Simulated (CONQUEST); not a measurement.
The system is TePb.

```
CELL_PARAMETERS angstrom
4.56932 0.00000 0.00000
0.00000 4.56932 0.00000
0.00000 0.00000 6.46200
ATOMIC_POSITIONS crystal
Pb 0.00000 0.00000 0.00000
Pb 0.50000 0.50000 0.50000
Te 0.00000 0.00000 0.50000
Te 0.50000 0.50000 0.00000
```

Base run:

* Program: CONQUEST 1.3
* Functional: PBE
* Potentials or basis: PseudoDojo NC PBE, SZ, grid cutoff 120 Ha
* k mesh: 6 × 6 × 4
* Occupations: fermi-dirac, width 0.05 eV
* Spin: no spin polarisation

Its results: band gap on the k mesh 0.93 eV; pressure 5.6 GPa.

Task: The run is repeated on the same cell with these changes: potentials or basis from PseudoDojo NC PBE, SZ, grid cutoff 120 Ha to PseudoDojo NC PBE, DZ, grid cutoff 120 Ha. What comes out?

Result: Band gap on the k mesh 0.84 eV; pressure 3.8 GPa.

Caveats: the atomic basis is small; the box holds several primitive cells, so bands are folded and the points are those of the box's own zone; spin-orbit coupling is left out, which as a rule narrows the gap of such compounds by several tenths of an eV; the basis of atomic orbitals isn't converged, which shifts pressures, moduli and gaps; the run breaks the cell's symmetry a little.

A k mesh can miss the band edges.

Of two timed runs behind this (PBE single point), the shorter needed 14 s of wall time and the longer 26 s, on one thread of Intel Xeon Platinum 8488C (Sapphire Rapids). Launch command: `Conquest`. The hosts were shared with other jobs, which can slow a run.
